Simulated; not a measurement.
# KOsF$_{6}$ in the program, settings compared

input.yaml:

```yaml
crystal:
  lattice:
    - [4.957842, 0.0, 0.0]
    - [-0.619666, 4.918962, 0.0]
    - [-0.619666, -0.702621, 4.868529]
  atoms:
    - { symbol: Os, position: [0.0, 0.0, 0.0] }
    - { symbol: F, position: [0.717, 0.789, 0.103] }
    - { symbol: F, position: [0.103, 0.717, 0.789] }
    - { symbol: F, position: [0.789, 0.103, 0.717] }
    - { symbol: F, position: [0.283, 0.211, 0.897] }
    - { symbol: F, position: [0.897, 0.283, 0.211] }
    - { symbol: F, position: [0.211, 0.897, 0.283] }
    - { symbol: K, position: [0.5, 0.5, 0.5] }
  symmetry: { tolerance: 0.0003 }
kpoints:
  mp_grid: { grid: [4, 4, 4], shift: [0, 0, 0] }
magnetization:
  spin_polarized: false
scf:
  occupations: { method: fermi_dirac }
hamiltonian:
  pseudopotentials: { kind: paw }
  xc: r2scan
basis:
  ecutwfc: 500
output:
  forces: true
  stress: true
  eigenvalues: true
```

The command:

```bash
dft run input.yaml --threads 1 --pin off --max-ram 2560MiB --backend cpu --events-out ev --progress --plain --runs-dir out
```

Origin of the cell: a database entry, scaled a little.

The smearing width isn't typed, so it takes its default of 0.1 eV.

Output of this run (shortened):

```
Warning: crystal.lattice misses the space group found at crystal.symmetry.tolerance 3.0e-4 in a digit that the deck types, which is why this is a warning: making the lattice exact moves one o […]
Pseudopotentials: kind: paw
Pseudopotential: Os, paw, valence charge 16, recommended cutoff 500 eV (meta_gga), Os.paw
Pseudopotential: F, paw, valence charge 7, recommended cutoff 500 eV (meta_gga), F.paw
Pseudopotential: K, paw, valence charge 9, recommended cutoff 500 eV (meta_gga), K.paw
Functional definition: r2SCAN
  exchange = r2scan_x(k0 = k0, k1 = k1, a1 = a1)
  correlation = r2scan_c
Crystal: 8 atoms, lattice volume = 118.731 Å³
Basis set: ecut = 500 eV, 2985 PW (Γ), exchange–correlation on 160×160×160 points (64 copies of the dense FFT grid, shifted against one another)
Bands: 42, of which v1, the nominal top of the filled ones, is band 34 counted from 1 (33 counted from 0)
[… 12 lines left out …]
Initial density: superposition of atomic densities (neutral atoms: chi_scale 0, normalization atom), corrected by the library's trained network
Functional: x = r2scan, c = r2scan; τ floored in thin density (d = 2e-4 eV/Å³)
SCF iter   1: F=—  HF=-17798.186609 eV  Δρ=1.06e-2  dr2=9.93e-2  dr2_τ=4.05e-1  defer=14
SCF iter   2: F=—  HF=-17798.323450 eV  Δρ=8.84e-3  dr2=7.52e-2  dr2_τ=5.33e-3  defer=24
SCF iter   3: F=—  HF=-17798.320164 eV  Δρ=7.10e-3  dr2=5.64e-2  dr2_τ=2.77e-3  defer=24
SCF iter   4: F=—  HF=-17798.317078 eV  Δρ=4.99e-3  dr2=3.78e-2  dr2_τ=5.07e-4  defer=24
SCF iter   5: F=—  HF=-17798.312683 eV  Δρ=2.92e-3  dr2=1.59e-2  dr2_τ=2.88e-4  defer=24
SCF iter   6: F=—  HF=-17798.309133 eV  Δρ=9.25e-4  dr2=1.52e-3  dr2_τ=5.56e-5  defer=24
SCF iter   7: F=—  HF=-17798.308919 eV  Δρ=1.65e-4  dr2=2.95e-5  dr2_τ=8.01e-6  defer=24
SCF iter   8: F=—  HF=-17798.308925 eV  Δρ=7.22e-5  dr2=2.78e-6  dr2_τ=4.01e-7  defer=24
SCF iter   9: F=-17798.308925 eV  HF=-17798.308925 eV  Δρ=1.51e-5  dr2=9.92e-8  dr2_τ=1.47e-8
SCF 1 converged in 9 iterations: F = -17798.308925 eV  dr2 = 9.92e-8
SCF converged after 9 iterations
Free energy (F): -17798.308925 eV
Harris-Foulkes:  -17798.308925 eV  (|F-HF|=1.02e-9)
Internal energy: -17797.940068 eV  (E = F + TS)
E sigma→0 (E₀):  -17798.124497 eV
Entropy (-TS):   -0.368857 eV (-46.107 meV/atom)
Fermi energy:    5.002974 eV
--- Per-component energies (eV) ---
  E_band       = -824.933059
  E_kinetic    = 2067.739068
  E_local      = -7053.951910  (includes V_loc(G=0)·N_el)
  E_nonlocal   = 451.696719
  E_hartree    = 2739.675029
  E_xc         = -858.570785
  E_vxc        = -1191.969219  (∫ρ·V_xc dr)
  E_paw        = -11045.898219  (= ΣΔE_a)
  E_vpaw       = -658.410141  (= ΣTr[D̂ρ^β])
  E_aug_tail   = 0.006051  (compensation charges beyond the density's cutoff)
  E_vtau       = 80.604816  (kinetic-family band-sum trace: ∫τ·v_τ [+ j·A + Jᵃ·Aᵃ] dr)
  E_ewald      = -4097.866474
  E_core_change = -0.769547  (= ΣΔE_core)
  E_smearing   = -0.368857  (= −TS)
  Σ components = -17798.308925   (vs F -17798.308925, Δ=0.00e0)
--- Forces (eV/Å), atoms counted from 1 ---
  atom   1  Os     0.000000     0.000000     0.000000
[… 2 lines left out …]
  atom   4  F     -1.750547     0.875819    -2.549395
  atom   5  F      2.408792     2.067830    -0.502684
  atom   6  F     -1.087748     2.290802     1.974821
  atom   7  F      1.750547    -0.875819     2.549395
  atom   8  K      0.000000     0.000000     0.000000
  max |Σ_I F_I| component: 8.88e-16 eV/Å
--- Stress (GPa, compression-positive) ---
       14.889309       0.141805       0.163739
        0.141805      14.925037       0.185660
        0.163739       0.185660      14.978626
  P = ⅓ Tr σ = 14.9310 GPa (149.310 kbar)
```

The same input was run again with these changes:

1. `kpoints.mp_grid.grid` [4, 4, 4] → [6, 6, 6]
2. `scf.occupations.method` fermi_dirac → methfessel_paxton; `scf.occupations.width` default → 0.001; `accuracy` default → low
3. `scf.mixing.preconditioner` default → ldos; `scf.occupations.width` default → 0.001; `hamiltonian.hubbard` default → { sites: [{ species: Os, l: d, u_eff: 5.0 }], double_counting: fll }
4. `kpoints.mp_grid` misspelt as Mp_grid; `scf.max_iter` default → 100

| run | end | SCF iterations | P (GPa) | max force component (eV/Å) | moment (μB) | ΔE(σ→0) (meV/atom) |
| --- | --- | --- | --- | --- | --- | --- |
| base | converged | 9 | 14.93 | 2.549 | – | 0 |
| 1 | converged | 9 | 14.93 | 2.549 | – | -0.01 |
| 2 | converged | 32 | 14.61 | 2.509 | – | 10.32 |
| 3 | converged | 41 | 15.06 | 2.541 | – | – |
| 4 | input refused | 0 | – | – | – | – |

Energies are compared only where functional, datasets, charge and starting cell are the same.

Not properties of the system: run 2 (too coarse or loose: `accuracy` = low).

Caveats of the base run: no moments, though an odd count or open d shells may carry them; no spin-orbit coupling, though heavy elements are present; the database entry stands far from equilibrium and may be faulty; the k mesh is coarse if the cell is a metal.

Time of the base run: 18 s of wall time on 1 CPU thread(s) of a shared host, from the program's own first density.
